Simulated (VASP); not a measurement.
# WO3 (Pm-3m) in VASP: further runs

One crystal, WO3, is run at these levels: PBE; tasks: single point.

All numbers are computed with VASP 6.6.1; they aren't measurements. Logs are shortened: lines on timing, memory, paths and dates and some standing lists are left out, and cuts for length are marked.

### Step 1. Starting point

The structure is cubic, space group Pm-3m (No. 221). The conventional cell has a = 3.806 Å, b = 3.806 Å, c = 3.806 Å, α = 90.00°, β = 90.00°, γ = 90.00°. W (site symmetry m-3m) is surrounded by 6 O at 1.90 Å. O (site symmetry 4/mmm) is surrounded by 2 W at 1.90 Å.

The cell comes from a database or a generator and needn't be the stable form of this composition.

### Step 2. Single point, PBE

INCAR

```
SYSTEM = WO3
ALGO = Normal
EDIFF = 1E-7
ENCUT = 500
GGA = PE
ISIF = 2
ISMEAR = 0
LASPH = .True.
LCHARG = .False.
LREAL = .False.
LWAVE = .False.
NELM = 100
PREC = Accurate
SIGMA = 0.02
```

KPOINTS

```
k-points
0
Gamma
  4 4 4
  0 0 0
```

POSCAR

```
WO3
1.0
    3.8062047500      0.0000000000      0.0000000000
    0.0000000000      3.8062047500      0.0000000000
    0.0000000000      0.0000000000      3.8062047500
W O
1 3
Direct
    0.0000000000      0.0000000000      0.0000000000
    0.5000000000      0.0000000000      0.0000000000
    0.0000000000      0.5000000000      0.0000000000
    0.0000000000      0.0000000000      0.5000000000
```

Potentials or basis: VASP PAW PBE potentials, release 64 (W_sv_GW, O_GW).

On the command line:

```console
$ cat potpaw_PBE.64/W_sv_GW/POTCAR potpaw_PBE.64/O_GW/POTCAR > POTCAR
$ mpirun -np 1 vasp_std > vasp.out
```

OUTCAR:

```text
SYSTEM = WO3
   EDIFF = 1E-7
   ENCUT = 500
   GGA = PE
   ISIF = 2
   ISMEAR = 0
   LASPH = .True.
   LREAL = .False.
   NELM = 100
   PREC = Accurate

 ion  position               nearest neighbor table
   1  0.000  0.000  0.000-   2 1.90   3 1.90   4 1.90   4 1.90   3 1.90   2 1.90
   2  0.500  0.000  0.000-   1 1.90   1 1.90
   3  0.000  0.500  0.000-   1 1.90   1 1.90
   4  0.000  0.000  0.500-   1 1.90   1 1.90

  LATTYP: Found a simple cubic cell.
 ALAT       =     3.8062047500

  Lattice vectors:

 A1 = (   3.8062047500,   0.0000000000,   0.0000000000)
 A2 = (   0.0000000000,   3.8062047500,   0.0000000000)
 A3 = (   0.0000000000,   0.0000000000,   3.8062047500)

Analysis of symmetry for initial positions (statically):
=====================================================================
 Subroutine PRICEL returns:
 Original cell was already a primitive cell.

 Routine SETGRP: Setting up the symmetry group for a
 simple cubic supercell.

 Subroutine GETGRP returns: Found 48 space group operations
 (whereof 48 operations were pure point group operations)
 out of a pool of 48 trial point group operations.

The static configuration has the point symmetry O_h .

Analysis of symmetry for dynamics (positions and initial velocities):
=====================================================================
 Subroutine PRICEL returns:
 Original cell was already a primitive cell.

 Routine SETGRP: Setting up the symmetry group for a
 simple cubic supercell.

 Subroutine GETGRP returns: Found 48 space group operations
 (whereof 48 operations were pure point group operations)
 out of a pool of 48 trial point group operations.

The dynamic configuration has the point symmetry O_h .

 Subroutine INISYM returns: Found 48 space group operations
 (whereof 48 operations are pure point group operations),
 and found     1 'primitive' translations

----------------------------------------------------------------------------------------

                                     Primitive cell

  volume of cell :      55.1412

  direct lattice vectors                    reciprocal lattice vectors
     3.806204750  0.000000000  0.000000000     0.262728903  0.000000000  0.000000000
     0.000000000  3.806204750  0.000000000     0.000000000  0.262728903  0.000000000
     0.000000000  0.000000000  3.806204750     0.000000000  0.000000000  0.262728903

  length of vectors
     3.806204750  3.806204750  3.806204750     0.262728903  0.262728903  0.262728903

  position of ions in fractional coordinates (direct lattice)
     0.000000000  0.000000000  0.000000000
     0.500000000  0.000000000  0.000000000
     0.000000000  0.500000000  0.000000000
     0.000000000  0.000000000  0.500000000

  ion indices of the primitive-cell ions
   primitive index   ion index
                 1           1
                 2           2
                 3           3
                 4           4

----------------------------------------------------------------------------------------

 KPOINTS: k-points

Automatic generation of k-mesh.
 Grid dimensions read from file:
 generate k-points for:    4    4    4

 Generating k-lattice:

  Cartesian coordinates                     Fractional coordinates (reciprocal lattice)
     0.065682226  0.000000000  0.000000000     0.250000000  0.000000000  0.000000000
     0.000000000  0.065682226  0.000000000     0.000000000  0.250000000  0.000000000
     0.000000000  0.000000000  0.065682226     0.000000000  0.000000000  0.250000000

  Length of vectors
     0.065682226  0.065682226  0.065682226

  Shift w.r.t. Gamma in fractional coordinates (k-lattice)
     0.000000000  0.000000000  0.000000000

 Subroutine IBZKPT returns following result:
 ===========================================

 Found     10 irreducible k-points:

 Following reciprocal coordinates:
            Coordinates               Weight
  0.000000  0.000000  0.000000      1.000000
  0.250000  0.000000  0.000000      6.000000
  0.500000  0.000000  0.000000      3.000000
  0.250000  0.250000  0.000000     12.000000
  0.500000  0.250000  0.000000     12.000000
  0.500000  0.500000  0.000000      3.000000
  0.250000  0.250000  0.250000      8.000000
  0.500000  0.250000  0.250000     12.000000
  0.500000  0.500000  0.250000      6.000000
  0.500000  0.500000  0.500000      1.000000
   k-points           NKPTS =     10   k-points in BZ     NKDIM =     10   number of bands    NBANDS=     20
   number of dos      NEDOS =    301   number of ions     NIONS =      4
   total plane-waves  NPLWV =  21952
   dimension x,y,z NGX =    28 NGY =   28 NGZ =   28
   dimension x,y,z NGXF=    56 NGYF=   56 NGZF=   56
   ions per type =               1   3
   NGX,Y,Z   is equivalent  to a cutoff of  12.23, 12.23, 12.23 a.u.
   NGXF,Y,Z  is equivalent  to a cutoff of  24.46, 24.46, 24.46 a.u.
 SYSTEM =  WO3
   PREC   = accura    normal or accurate (medium, high low for compatibility)
   ISTART =      0    job   : 0-new  1-cont  2-samecut
   ICHARG =      2    charge: 1-file 2-atom 10-const
   ISPIN  =      1    spin polarized calculation?
   LNONCOLLINEAR =      F non collinear calculations
   LSORBIT =      F    spin-orbit coupling
   LASPH  =      T    aspherical Exc in radial PAW
   ENCUT  =  500.0 eV  36.75 Ry    6.06 a.u.   6.94  6.94  6.94*2*pi/ulx,y,z
   NELM   =    100;   NELMIN=  2; NELMDL= -5     # of ELM steps
   EDIFF  = 0.1E-06   stopping-criterion for ELM
   LREAL  =      F    real-space projection
   EDIFFG = 0.1E-05   stopping-criterion for IOM
   NSW    =      0    number of steps for IOM
   IBRION =     -1    ionic relax: 0-MD 1-quasi-New 2-CG
   NFREE  =      0    steps in history (QN), initial steepest desc. (CG)
   ISIF   =      2    stress and relaxation
   ISYM   =      2    0-nonsym 1-usesym 2-fastsym
   POTIM  = 0.5000    time-step for ionic-motion
   TEBEG  =    0.0;   TEEND  =   0.0 temperature during run
   PSTRESS=    0.0 pullay stress
   NELECT =      32.0000    total number of electrons
   NUPDOWN=      -1.0000    fix difference up-down
   EMIN   =  10.00;   EMAX   =-10.00  energy-range for DOS
   EFERMI =   0.00;   METHOD = LEGACY
   ISMEAR =     0;   SIGMA  =   0.02  broadening in eV -4-tet -1-fermi 0-gaus
   EFERMI_NEDOS =   21; number of points for ismear=-14 and -15
   IALGO  =     38    algorithm
   IMIX   =      4    mixing-type and parameters
     AMIX     =   0.40;   BMIX     =  1.00
     AMIX_MAG =   1.60;   BMIX_MAG =  1.00
  volume/ion in A,a.u.               =      13.79        93.03
  Fermi-wavevector in a.u.,A,eV,Ry     =   1.365524  2.580466 25.370183  1.864656
  Thomas-Fermi vector in A             =   2.491745
   LORBIT       =      0    0 simple, 1 ext, 2 COOP (PROOUT), +10 PAW based schemes
   GGA     = PE    functional components
   LHFCALC =     F    Hartree Fock is set to
   AEXX    =    0.0000 exact exchange contribution
   IVDW    =     0    specifies the selected vdW correction
   LEPSILON=     F    determine dielectric tensor
   LRPA    =     F    only Hartree local field effects (RPA)
 non-spin polarized calculation
 Gauss-broadening in eV      SIGMA  =   0.02
  energy-cutoff  :      500.00
  volume of cell :       55.14
 maximum number of plane-waves:      1420
 NGX is ok and might be reduce to    28
   NGX = 13   NGY = 13   NGZ = 13

 number of electron      31.9999970 magnetization

 Free energy of the ion-electron system (eV)
  ---------------------------------------------------
  ext. energy  EPLUGINS =         0.00000000
  ---------------------------------------------------
  free energy    TOTEN  =       -38.53201066 eV

  energy without entropy =      -38.53201066  energy(sigma->0) =      -38.53201066

 E-fermi :   2.1430     XC(G=0):  -9.7815

 val. band max:        1.9599789084   @ k =   0.5000   0.5000   0.5000
 cond. band min:       2.5503620402   @ k =   0.0000   0.0000   0.0000
 fundamental gap:      0.5903831318
 Fermi energy:         2.1430246274

 k-point     1 :       0.0000    0.0000    0.0000
  band No.  band energies     occupation
      1     -72.9581      2.00000
      2     -37.1202      2.00000
      3     -37.1202      2.00000
      4     -37.1202      2.00000
      5     -16.4929      2.00000
      6     -15.7022      2.00000
[... 12 lines left out ...]
     19       2.5504      0.00000
     20       7.5319      0.00000

 k-point     2 :       0.2500    0.0000    0.0000
  band No.  band energies     occupation
      1     -72.9581      2.00000
      2     -37.1584      2.00000
      3     -37.1192      2.00000
      4     -37.1192      2.00000
      5     -16.2948      2.00000
      6     -15.6921      2.00000
[... 12 lines left out ...]
     19       4.5553      0.00000
     20       7.5384      0.00000

 k-point     3 :       0.5000    0.0000    0.0000
  band No.  band energies     occupation
      1     -72.9578      2.00000
      2     -37.1957      2.00000
      3     -37.1172      2.00000
      4     -37.1172      2.00000
      5     -16.2044      2.00000
      6     -15.6814      2.00000
[... 12 lines left out ...]
     19       6.0407      0.00000
     20       7.5447      0.00000

 k-point     4 :       0.2500    0.2500    0.0000
  band No.  band energies     occupation
      1     -72.9579      2.00000
      2     -37.1569      2.00000
      3     -37.1564      2.00000
      4     -37.1171      2.00000
      5     -16.0653      2.00000
      6     -15.3105      2.00000
[... 107 lines left out ...]
 k-point     9 :       0.5000    0.5000    0.2500
  band No.  band energies     occupation
      1     -72.9574      2.00000
      2     -37.1898      2.00000
      3     -37.1898      2.00000
      4     -37.1516      2.00000
      5     -15.2432      2.00000
      6     -14.4168      2.00000
[... 12 lines left out ...]
     19       7.4277      0.00000
     20      11.8141      0.00000

 k-point    10 :       0.5000    0.5000    0.5000
  band No.  band energies     occupation
      1     -72.9569      2.00000
      2     -37.1873      2.00000
      3     -37.1873      2.00000
      4     -37.1873      2.00000
      5     -14.3990      2.00000
      6     -14.3990      2.00000
[... 12 lines left out ...]
     19       7.4397      0.00000
     20      11.1198      0.00000

------------------------ aborting loop because EDIFF is reached ----------------------------------------

  FORCE on cell =-STRESS in cart. coord.  units (eV):
  Direction    XX          YY          ZZ          XY          YZ          ZX
  --------------------------------------------------------------------------------------
  -------------------------------------------------------------------------------------
  Total        1.0234324      1.0234324      1.0234324      0.0000000      0.0000000     -0.0000000
  in kB       29.7367354     29.7367354     29.7367354      0.0000000      0.0000000     -0.0000000
  external PRESSURE =      29.7367354 kB  Pullay stress =       0.0000000 kB

 VOLUME and BASIS-vectors are now :
 -----------------------------------------------------------------------------
  energy-cutoff  :      500.00
  volume of cell :       55.14
      direct lattice vectors                 reciprocal lattice vectors
     3.806204750  0.000000000  0.000000000     0.262728903  0.000000000  0.000000000
     0.000000000  3.806204750  0.000000000     0.000000000  0.262728903  0.000000000
     0.000000000  0.000000000  3.806204750     0.000000000  0.000000000  0.262728903

 POSITION                                       TOTAL-FORCE (eV/Angst)
 -----------------------------------------------------------------------------------
      0.00000      0.00000      0.00000         0.000000      0.000000      0.000000
      1.90310      0.00000      0.00000         0.000000      0.000000      0.000000
      0.00000      1.90310      0.00000         0.000000      0.000000      0.000000
      0.00000      0.00000      1.90310         0.000000      0.000000      0.000000
 -----------------------------------------------------------------------------------
    total drift:                               -0.000000      0.000000     -0.000000

  FREE ENERGIE OF THE ION-ELECTRON SYSTEM (eV)
  ---------------------------------------------------
  free  energy   TOTEN  =       -38.5320106581 eV

  energy  without entropy=      -38.5320106581  energy(sigma->0) =      -38.53201066
```

Run time: 17 s. Hardware: 1 thread of Intel Xeon Platinum 8488C (Sapphire Rapids), shared host; peak memory 0.15 GiB.

Results:

```yaml
Free_energy: -38.5320 eV
Pressure: 3.0 GPa
Band_gap_on_the_k_mesh: 0.59 eV, indirect (least direct gap 1.64 eV)
```

Levels at points of the mesh, in eV from the valence-band top:
```
           k point  band 14  band 15  band 16  band 17  band 18  band 19
(0.00, 0.00, 0.00)    -1.05    -1.05    -1.05     0.59     0.59     0.59
(0.50, 0.00, 0.00)    -1.47    -1.07    -1.07     0.64     4.08     4.08
(0.50, 0.50, 0.00)    -1.91    -1.91    -0.01     4.10     4.10     5.46
(0.50, 0.50, 0.50)     0.00     0.00     0.00     5.48     5.48     5.48
```

Caveat: the cutoff is under 1.25 times the usual one of these potentials, so pressure, stress and relaxed cells hold a basis-set (Pulay) error; spin-orbit coupling is left out, which moves the levels of the heavy elements.

### Step 3. Single point, PBE

INCAR

```
SYSTEM = WO3
PREC = Accurate
ENCUT = 350
EDIFF = 1E-6
ISMEAR = 0
SIGMA = 0.02
LREAL = .FALSE.
LASPH = .TRUE.
NELM = 60
ALGO = Normal
ISIF = 2
LWAVE = .FALSE.
LCHARG = .FALSE.
GGA = PE
NBANDS = 24
```

KPOINTS

```
Automatic mesh
0
G
  4 4 4
  0 0 0
```

POSCAR is that of step 2.

Potentials or basis: VASP PAW PBE potentials, release 64 (W_sv_GW, O_GW).

On the command line:

```console
$ cat potpaw_PBE.64/W_sv_GW/POTCAR potpaw_PBE.64/O_GW/POTCAR > POTCAR
$ mpirun -np 1 vasp_std > vasp.out
```

It took 7.3 s on 1 thread of Intel Xeon Platinum 8488C (Sapphire Rapids), shared host; peak memory 0.13 GiB.

The run converged, but a check on its numbers failed (symmetry, net force, bounds or a known fault of this set-up), so they aren't taken as properties of the crystal.

Caveat: the cutoff lies under the usual one of these potentials, so the numbers hold a large basis-set error; spin-orbit coupling is left out, which moves the levels of the heavy elements.

### Step 4. Single point, PBE

INCAR

```
SYSTEM = WO3
PREC     = Accurate       ! precision mode
ENCUT    = 450            ! plane-wave cutoff, eV
EDIFF    = 1E-7           ! SCF threshold, eV
ISMEAR   = 0              ! smearing method
SIGMA    = 0.02           ! smearing width, eV
LREAL    = .FALSE.        ! projectors in reciprocal space
LASPH    = .TRUE.         ! aspherical terms in the spheres
NELM     = 60             ! most SCF steps
ALGO     = Normal         ! electronic algorithm
ISIF     = 2              ! what is computed and relaxed
LWAVE    = .FALSE.        ! write WAVECAR
LCHARG   = .TRUE.         ! write CHGCAR
GGA      = PE             ! functional
LELF     = .TRUE.         ! ELF
LVHAR    = .TRUE.
```

KPOINTS is that of step 3.

POSCAR is that of step 3.

On the command line:

```console
$ cat potpaw_PBE.64/W_sv_GW/POTCAR potpaw_PBE.64/O_GW/POTCAR > POTCAR
$ mpirun -np 1 vasp_std > vasp.out
```

Wall time 16 s (1 thread of Intel Xeon Platinum 8488C (Sapphire Rapids), shared host); peak memory 0.15 GiB.

It converged, with:

```
Free energy            : -38.5031 eV
Band gap on the k mesh : 0.59 eV, indirect (least direct gap 1.63 eV)
```

Levels at points of the mesh, in eV from the valence-band top:
| k point | band 13 | band 14 | band 15 | band 16 | band 17 | band 18 | band 19 | band 20 |
| --- | --- | --- | --- | --- | --- | --- | --- | --- |
| (0.00, 0.00, 0.00) | -1.17 | -1.05 | -1.05 | -1.05 | 0.59 | 0.59 | 0.59 | 5.57 |
| (0.50, 0.00, 0.00) | -2.45 | -1.47 | -1.07 | -1.07 | 0.64 | 4.08 | 4.08 | 5.58 |
| (0.50, 0.50, 0.00) | -2.23 | -1.90 | -1.90 | -0.01 | 4.10 | 4.10 | 5.45 | 7.05 |
| (0.50, 0.50, 0.50) | -5.38 | 0.00 | 0.00 | 0.00 | 5.48 | 5.48 | 5.48 | 9.16 |

Caveat: the cutoff is under 1.25 times the usual one of these potentials, so pressure, stress and relaxed cells hold a basis-set (Pulay) error; spin-orbit coupling is left out, which moves the levels of the heavy elements.

### Step 5. Single point, PBE

INCAR

```
SYSTEM = WO3
ALGO = Normal
EDIFF = 1E-6
ENCUT = 450
GGA = PE
ISIF = 2
ISMEAR = 0
LASPH = .True.
LCHARG = .False.
LREAL = .False.
LWAVE = .False.
NBANDS = 24
NELM = 60
PREC = Accurate
SIGMA = 0.02
```

KPOINTS

```
k-points
0
Gamma
  4 4 4
  0 0 0
```

POSCAR is that of step 4.

On the command line:

```console
$ cat potpaw_PBE.64/W_sv_GW/POTCAR potpaw_PBE.64/O_GW/POTCAR > POTCAR
$ mpirun -np 1 vasp_std > vasp.out
```

It took 36 s on 1 thread of AMD EPYC 7R43 (Zen 3), shared host; peak memory 0.11 GiB.

It converged, with:

```yaml
Free_energy: -38.5031 eV
Band_gap_on_the_k_mesh: 0.59 eV, indirect (least direct gap 1.63 eV)
```

Levels at points of the mesh, in eV from the valence-band top:
| k point | band 14 | band 15 | band 16 | band 17 | band 18 | band 19 |
| --- | --- | --- | --- | --- | --- | --- |
| (0.00, 0.00, 0.00) | -1.05 | -1.05 | -1.05 | 0.59 | 0.59 | 0.59 |
| (0.50, 0.00, 0.00) | -1.47 | -1.07 | -1.07 | 0.64 | 4.08 | 4.08 |
| (0.50, 0.50, 0.00) | -1.90 | -1.90 | -0.01 | 4.10 | 4.10 | 5.45 |
| (0.50, 0.50, 0.50) | 0.00 | 0.00 | 0.00 | 5.48 | 5.48 | 5.48 |

Caveat: the cutoff is under 1.25 times the usual one of these potentials, so pressure, stress and relaxed cells hold a basis-set (Pulay) error; spin-orbit coupling is left out, which moves the levels of the heavy elements. A hybrid or GW would open this gap; PBE tends to underestimate it.

### Step 6. For comparison

An earlier run on the cell as given: functional PBEsol; potentials or basis VASP PAW PBE potentials, release 64 (W_sv, O); cutoff 520 eV; k mesh 7 × 7 × 7; occupations fermi-dirac, width 0.05 eV; no spin polarisation.

* Pressure: 0.4 GPa
* Band gap on the k mesh: 0.61 eV, indirect (least direct gap 1.62 eV)

### Step 7. Summary

| level | potentials or basis | k mesh | cutoff (eV) | smearing | ladder | gap on the mesh (eV) | pressure (GPa) |
| --- | --- | --- | --- | --- | --- | --- | --- |
| PBE | VASP PAW PBE potentials, release 64 (W_sv_GW, O_GW) | 4 × 4 × 4 | 500 | gaussian 0.02 eV | - | 0.59 | 3.0 |
| PBE | VASP PAW PBE potentials, release 64 (W_sv_GW, O_GW) | 4 × 4 × 4 | 450 | gaussian 0.02 eV | - | 0.59 | - |
| PBEsol | VASP PAW PBE potentials, release 64 (W_sv, O) | 7 × 7 × 7 | 520 | fermi-dirac 0.05 eV | free | 0.61 | 0.4 |

Alike in all rows: task single point; no spin polarisation; cell as given.

Caveats: spin-orbit coupling is left out, which moves the levels of the heavy elements; the cutoff is under 1.25 times the usual one of these potentials, so pressure, stress and relaxed cells hold a basis-set (Pulay) error (some runs); the PAW data sets were made with another functional, which shifts forces and pressure a little (some runs); an odd mesh through Γ misses points on the zone boundary, where band edges often lie (some runs).

Total energies depend on the potentials used, so only differences within one code and one set of settings carry meaning.
